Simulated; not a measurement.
## From the elastic tensor of ZrN at 3 GPa (stress–strain coefficients) to moduli and sound speeds

These are results of an electronic-structure code, DFT LDA, scalar-relativistic, plane waves, PAW, not measurements. Plane waves to 420 eV; Γ-centred k mesh 18×18×8; Fermi-Dirac smearing of 0.15 eV. No spin polarisation.

The structure is hexagonal, space group P6_3/mmc (No. 194). The conventional cell has a = 3.130 Å, b = 3.130 Å, c = 5.396 Å, α = 90.00°, β = 90.00°, γ = 120.00°. Zr (site symmetry -6m2) is surrounded by 6 N at 2.26 Å. N (site symmetry -3m) is surrounded by 6 Zr at 2.26 Å.

In a metal, frequencies and elastic constants depend on the k mesh and the smearing, soft modes and shear constants most.

Relaxed-ion constants (GPa, on the Cartesian axes of the calculation):
```
541.9 165.0 156.0   0.0   0.0   0.0
165.0 541.9 156.0   0.0   0.0   0.0
156.1 156.1 579.4   0.0   0.0   0.0
  0.0   0.0   0.0 144.8   0.0   0.0
  0.0   0.0   0.0   0.0 144.8   0.0
  0.0   0.0   0.0   0.0   0.0 188.4
```

Density 7.632 g/cm³; 4 atoms in 45.79 Å³.

The values that follow are for a polycrystal of randomly turned grains, by Hill's mean where one number stands.

With S = C⁻¹: B_V = (C11+C22+C33+2(C12+C13+C23))/9, G_V = (C11+C22+C33−C12−C13−C23+3(C44+C55+C66))/15, 1/B_R = S11+S22+S33+2(S12+S13+S23), 15/G_R = 4(S11+S22+S33−S12−S13−S23)+3(S44+S55+S66); Hill is their mean. Then v_l = √((B+4G/3)/ρ), v_t = √(G/ρ), v_m = [(2/v_t³+1/v_l³)/3]^(−1/3) and Θ = (ħ/k_B)·v_m·(6π²n/V)^(1/3) for n atoms in the volume V; E = 9BG/(3B+G), ν = (3B−2G)/(2(3B+G)) and A^U = 5G_V/G_R + B_V/B_R − 6.

```json
{
  "Bulk modulus, Voigt / Reuss / Hill": "290.8 / 290.7 / 290.8 GPa",
  "Shear modulus, Voigt / Reuss / Hill": "174.7 / 170.8 / 172.8 GPa",
  "Young's modulus": "433 GPa",
  "Poisson ratio": "0.252",
  "Pugh ratio B/G": "1.68",
  "Universal anisotropy index": "0.11",
  "Longitudinal and transverse sound speeds": "8263 and 4758 m/s",
  "Debye temperature from the mean sound speed": "698 K"
}
```

This form isn't the usual stable structure of the compound at low pressure.

Cost: a run of the LDA elastic-constant calculation behind this (4 atoms in its input) took 6.1 min of wall time on one thread of Arm Neoverse V2, with a peak memory of 0.85 GiB. The command was `dft run input.yaml --threads 1 --pin off --max-ram 3072MiB --backend cpu --events-out ev --progress --plain --runs-dir out`. The host was shared, so the time is rough. The program was a development build.
